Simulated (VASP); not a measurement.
A run of VASP 6.6.1 is set up as follows.

Contents of INCAR:

```
SYSTEM = CsAu
PREC     = Accurate       ! precision mode
ENCUT    = 520            ! plane-wave cutoff, eV
EDIFF    = 1E-7           ! SCF threshold, eV
ISMEAR   = 0              ! smearing method
SIGMA    = 0.05           ! smearing width, eV
LREAL    = .FALSE.        ! projectors in reciprocal space
LASPH    = .TRUE.         ! aspherical terms in the spheres
NELM     = 100            ! most SCF steps
ALGO     = Fast           ! electronic algorithm
ISIF     = 2              ! what is computed and relaxed
LWAVE    = .FALSE.        ! write WAVECAR
LCHARG   = .TRUE.         ! write CHGCAR
GGA      = PE             ! functional
LELF     = .TRUE.         ! ELF
LVHAR    = .TRUE.       
NBANDS   = 17             ! bands
```

Contents of KPOINTS:

```
Automatic mesh
0
G
  8 8 8
  0 0 0
```

File POSCAR:

```
CsAu
1.0
    4.2702793583     -0.2247515452     -0.2247515452
   -0.2247515452      4.2702793583     -0.2247515452
   -0.2247515452     -0.2247515452      4.2702793583
Cs Au
1 1
Direct
    0.5000000000      0.5000000000      0.5000000000
    0.0000000000      0.0000000000      0.0000000000
```

Potentials or basis: VASP PAW PBE potentials, release 64 (Cs_sv, Au).

Run with:

```sh
$ cat potpaw_PBE.64/Cs_sv/POTCAR potpaw_PBE.64/Au/POTCAR > POTCAR
$ mpirun -np 1 vasp_std > vasp.out
```

(1) Predict the pressure.

(2) Estimate the band gap on the k mesh.

## Answers

(1) 1.8 GPa.

(2) 0.87 eV, indirect (least direct gap 1.29 eV).

Caveat: spin-orbit coupling is left out, which moves the levels of the heavy elements.

Time and hardware: the PBE single point behind this (2 atoms in its input) took 41 s (wall time) on one MPI rank of Intel Xeon Platinum 8259CL (Skylake/Cascade Lake). The host was shared, so the time is rough.
